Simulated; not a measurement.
A sound run on ZrNi (Cmcm), free moments (DFT, LDA, all-electron LAPW, scalar-relativistic):

```yaml
crystal:
  lattice:
    - [1.634, -4.9685, 0.0]
    - [1.634, 4.9685, 0.0]
    - [0.0, 0.0, 4.101]
  atoms:
    - { symbol: Zr, position: [0.6391, 0.3609, 0.25] }
    - { symbol: Zr, position: [0.3609, 0.6391, 0.75] }
    - { symbol: Ni, position: [0.9183, 0.0817, 0.25], spin: 1.5 }
    - { symbol: Ni, position: [0.0817, 0.9183, 0.75], spin: 1.5 }
magnetization:
  spin_polarized: true
kpoints:
  mp_grid: { grid: [8, 8, 6] }
scf:
  occupations: { method: fermi_dirac, width: 0.08 }
  lower_state_search: "off"
hamiltonian:
  xc: lda
  pseudopotentials: { kind: all_electron, lapw: { basis_error: 0.001 } }
output:
  forces: true
  stress: true
  eigenvalues: false
  populations: true
  dos: { projected: true, de: 0.1, e_range: [-8, 5] }
```

It converged in 18 iterations. The moments died out: the run ends unmagnetised. Pressure -8.59 GPa.

The input is then changed, output keys apart:

```diff
+  hubbard: { sites: [{ species: Ni, l: d, u_eff: 2.0 }], double_counting: fll }
```

Task: How does the run end?

Result: The run converged. Free energy -278274.8292 eV against -278276.8744 eV (not comparable, since the functional, the files or the filling changed), cell moment 0.00 μB, pressure -8.23 GPa.
```
settings of this run that can trade accuracy for cost: output.eigenvalues: false. Do not mix this run's numbers with those of runs without the same settings; the input reference describes each key
Zr: projections on atomic orbitals take those of the free atom 1s2 2s2 2p6 3s2 3p6 3d10 4s2 4p6 4d2 5s2, of charge +0.00 (hamiltonian.pseudopotentials.projection_atoms)
Ni: projections on atomic orbitals take those of the free atom 1s2 2s2 2p6 3s2 3p6 3d8 4s2, of charge +0.00 (hamiltonian.pseudopotentials.projection_atoms)
LAPW: plane waves up to 8.515 Å⁻¹, error target 1.0e-3 eV per atom; small_component_spin mean_spin; Ni in spheres of 1.308 Å, 18 of its electrons in bands, Dirac shells []; Zr in spheres of 1.308 Å, 30 of its electrons in bands, Dirac shells [] (how accurate: hamiltonian.pseudopotentials.lapw.basis_error, Limitations)
Engine: dft
Pseudopotentials: kind: all_electron
Pseudopotential: Zr, LAPW, valence charge 30, lapw/all_electron/scalar/gaussian/Zr, Koelling and Harmon's equation, gaussian nucleus
Pseudopotential: Ni, LAPW, valence charge 18, lapw/all_electron/scalar/gaussian/Ni, Koelling and Harmon's equation, gaussian nucleus
Functional definition: SPW92
  exchange = slater_x
  correlation = pw_c
Crystal: 4 atoms, lattice volume = 66.588 Å³
Basis set: ecut = 276.24150454270097 eV, 679 PW (Γ), FFT grids on a1+a2, a2, a3, exchange–correlation at level 2
Bands: 60, of which v1, the nominal top of the filled ones, is band 48 counted from 1 (47 counted from 0)
Symmetry: 8 space group operations
Space group: Cmcm (ITA 63), of the structure as read, at distance tolerance 4.1e-5 Å
Magnetic group: BNS 63.457 (UNI 555), of the structure as read, at distance tolerance 4.1e-5 Å
k-points: 84 of 384
Non-local potential: Zr, projectors of the file, none
Non-local potential: Ni, projectors of the file, none
Initial density: superposition of atomic densities (chi_scale 0.1, normalization cell)
Starting moments: Σ|m| = 3 μB on 2 of 4 sites
[...]
  Basis errors (estimates in eV, not in F): energy 2.4e-4 per atom: plane waves 1.9e-4 (1.1e-4 summed), levels above the bands 1.3e-44, relativity 6.6e-9, radial functions 4.5e-5, core shells 4.0e-10; eigenvalues (radial functions only) 8.9e-7; not estimated: angular momenta, meshes, grids; target (lapw.basis_error) 1.0e-3; muffin-tin radii Ni 1.308 Å, Zr 1.308 Å
--- Forces (eV/Å), atoms counted from 1 ---
  atom   1  Zr    -0.00000000     0.13252105    -0.00000000
  atom   2  Zr     0.00000000    -0.13252105     0.00000000
  atom   3  Ni    -0.00000000    -0.06343218    -0.00000000
  atom   4  Ni     0.00000000     0.06343218     0.00000000
  max |Σ_I F_I| component: 3.47e-18 eV/Å
--- Stress (GPa, compression-positive) ---
       -6.757258      -0.000000       0.000000
       -0.000000      -8.588346      -0.000000
        0.000000      -0.000000      -9.359189
  P = ⅓ Tr σ = -8.2349 GPa (-82.349 kbar)
Occupation matrices written to <dir>
--- Löwdin populations: 4 sites ---
  site symbol       q [e]    m [muB]
     0     Zr     40.0032    -0.0000
     1     Zr     40.0032    -0.0000
     2     Ni     27.7470     0.0000
     3     Ni     27.7470     0.0000
  spilling = 0.003674 (of n_electrons = 136.000000)
settings of this run that can trade accuracy for cost: output.eigenvalues: false. Do not mix this run's numbers with those of runs without the same settings; the input reference describes each key
```

Of two timed runs behind this (inputs of 4 atoms), the shorter needed 82 s of wall time and the longer 90 s, on 2 threads of AMD EPYC 9R14 (Zen 4). Launch command: `dft run input.yaml --threads 2 --pin off --max-ram 6144MiB --backend cpu --events-out ev --progress --plain --runs-dir out`. The hosts were shared with other jobs. The program was a development build.
